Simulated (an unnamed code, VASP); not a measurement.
## Cu: VASP and the unnamed code over several settings

```
CELL_PARAMETERS angstrom
0.00000 1.80750 1.80750
1.80750 0.00000 1.80750
1.80750 1.80750 0.00000
ATOMIC_POSITIONS crystal
Cu 0.00000 0.00000 0.00000
```

Single points on this cell with VASP 6.6.1 and the unnamed code. Each row is one pair of runs. Alike in all rows: spin: off; k mesh: 13 × 13 × 13; smearing: fermi-dirac, width 0.05 eV; VASP's potentials, cutoff: VASP PAW PBE potentials, release 64 (Cu), 520 eV.

```tsv
level	unnamed code's potentials, cutoff	gap on the k mesh at the Fermi level (eV), VASP	gap on the k mesh at the Fermi level (eV), the unnamed code	pressure (GPa), VASP	pressure (GPa), the unnamed code
PBE	unnamed-code PAW earlier set, 700 eV	none	none	2.2	1.6
PBE	unnamed-code PAW, 420 eV	none	none	2.2	1.7
PBE	unnamed-code PAW polarizable, 420 eV	none	none	2.2	1.7
PBE	SSSP precision PAW, 1225 eV	none	none	2.2	1.7
PBE	SPMS NC, 952 eV	none	none	2.2	1.7
PBE	PseudoDojo stringent (PBE files), 1415 eV	none	none	2.2	1.5
PBE	unnamed-code NC, 1252 eV	none	none	2.2	1.7
PBE	SSSP efficiency PAW, 1225 eV	none	none	2.2	1.7
```

Pressure (GPa): the two programs differ by at most 0.73.

A gap of «none» marks a metal or a gap that the smearing closes.

Caveats: the pressure holds a Pulay correction of +0.6 GPa for the finite cutoff (unnamed code).

Wall times: PBE single point in the unnamed code (8 runs), 0.49 to 1.8 s each on 1 to 2 threads. They ran on various AMD EPYC, Arm Neoverse and Intel Xeon processors. Each time covers all that its run computed. The hosts were shared, and the unnamed code was a development build.
